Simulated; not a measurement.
# Hf3N4: further runs on the relaxed cell

One table from this session's results is given with a row withheld; the runs are named, their logs left out.

Computed with an electronic-structure code (DFT r2SCAN, scalar-relativistic, plane waves, PAW, unless a step's input says otherwise).

### Starting point

The structure is cubic, space group Fd-3m (No. 227). Conventional cell: a = 9.042 Å, b = 9.042 Å, c = 9.042 Å, α = 90.00°, β = 90.00°, γ = 90.00°. Hf (site symmetry -3m) is surrounded by 6 N at 2.19 Å. Hf (site symmetry -43m) is surrounded by 4 N at 2.08 Å. Around N (site symmetry 3m) lie 4 Hf at 2.08 to 2.19 Å.

Coordinates:

```cif
data_structure
_symmetry_space_group_name_H-M 'Fd-3m:1'
_symmetry_Int_Tables_number 227
_cell_length_a 9.0423
_cell_length_b 9.0423
_cell_length_c 9.0423
_cell_angle_alpha 90.000
_cell_angle_beta 90.000
_cell_angle_gamma 90.000
_cell_volume 739.33
loop_
_atom_site_label
_atom_site_type_symbol
_atom_site_symmetry_multiplicity
_atom_site_Wyckoff_symbol
_atom_site_fract_x
_atom_site_fract_y
_atom_site_fract_z
_atom_site_occupancy
Hf1 Hf 16 c 0.87500 0.87500 0.12500 1
Hf2 Hf 8 b 0.25000 0.75000 0.25000 1
N1 N 32 e 0.13274 0.13274 0.36726 1
```

It goes back to an entry of the Materials Project, which need not be the stable form.

It is the result of an earlier relaxation at this level (volume 13.20 Å³/atom; gap on the mesh: 1.29 eV).

The first run:

Contents of input.yaml:

```yaml
crystal:
  lattice:
    - [0.0, 4.4754837156, 4.4754837156]
    - [4.4754837156, 0.0, 4.4754837156]
    - [4.4754837156, 4.4754837156, 0.0]
  atoms:
    - { symbol: Hf, position: [0.625, 0.625, 0.125] }
    - { symbol: Hf, position: [0.625, 0.625, 0.625] }
    - { symbol: Hf, position: [0.25, 0.25, 0.25] }
    - { symbol: Hf, position: [0.625, 0.125, 0.625] }
    - { symbol: Hf, position: [0.0, 0.0, 0.0] }
    - { symbol: Hf, position: [0.125, 0.625, 0.625] }
    - { symbol: "N", position: [0.867259041, 0.867259041, 0.398222877] }
    - { symbol: "N", position: [0.867259041, 0.398222877, 0.867259041] }
    - { symbol: "N", position: [0.398222877, 0.867259041, 0.867259041] }
    - { symbol: "N", position: [0.867259041, 0.867259041, 0.867259041] }
    - { symbol: "N", position: [0.382740959, 0.382740959, 0.382740959] }
    - { symbol: "N", position: [0.851777123, 0.382740959, 0.382740959] }
    - { symbol: "N", position: [0.382740959, 0.382740959, 0.851777123] }
    - { symbol: "N", position: [0.382740959, 0.851777123, 0.382740959] }
basis:
  ecutwfc: 500
kpoints:
  mp_grid: { grid: [6, 6, 6] }
hamiltonian:
  xc: r2scan
scf:
  occupations: { method: gaussian, width: 0.02 }
output:
  forces: true
  stress: true
  eigenvalues: true
relax:
  adjacent_minimum: "off"
  f_tol: 0.01
  max_steps: 30
```

The run is started by

```sh
dft run input.yaml --threads 4 --pin off --max-ram 10240MiB --backend cpu --events-out ev --progress --plain --runs-dir out
```

Among the steps run: Volume × 0.97; The cell scaled to 1.03 of its volume; The cell scaled to 0.94 of its volume; The cell scaled to 1.06 of its volume; Point at V/V0 = 0.91; The cell scaled to 1.10 of its volume; The cell scaled to 0.88 of its volume.

One table of the session follows, with a row left open; its other results are not shown here.

It belongs to the step «Energy against volume». 

```
volume (Å³/atom)  energy above the lowest point (meV/atom)  pressure (GPa)  gap on the mesh (eV)
          11.618                                     168.1           37.79                  0.99
          12.014                                      89.5           26.11                  1.08
          12.410                                      37.7           16.07                  1.16
          12.806                                       8.9            7.43                  1.23
          13.202                                       0.0           -0.01                  1.29
          13.598                                       8.1           -6.42                  1.34
          13.994                                         ?               ?                     ?
          14.523                                      80.9          -18.12                  1.42
```

Q: Estimate the row for volume (Å³/atom) = 13.994 from the others.

Worked estimate for «energy above the lowest point (meV/atom)». A straight line through the neighbours (13.598, 8.1) and (14.523, 80.9) gives 8.1 + (80.9 − 8.1) × (13.994 − 13.598) / (14.523 − 13.598) = 39.3; a parabola fitted to 3 rows on both sides gives 30.0.

As computed: energy above the lowest point (meV/atom): 31.0; pressure (GPa): -11.94; gap on the mesh (eV): 1.38. In «energy above the lowest point (meV/atom)» the line misses by +8.3 and the parabola by -1.0.

To keep in mind: Warnings in the runs' records: stress scf threshold loose.

Wall time of the runs with 14 atoms in the input, where recorded: r2SCAN relaxation (7 runs), 21 to 31 s each; r2SCAN cell relaxation, 29 s. They ran on 4 threads of virtual AMD Turin (Zen 5). This isn't a like-for-like benchmark. The hosts were shared, so the times are rough. The program was a development build.
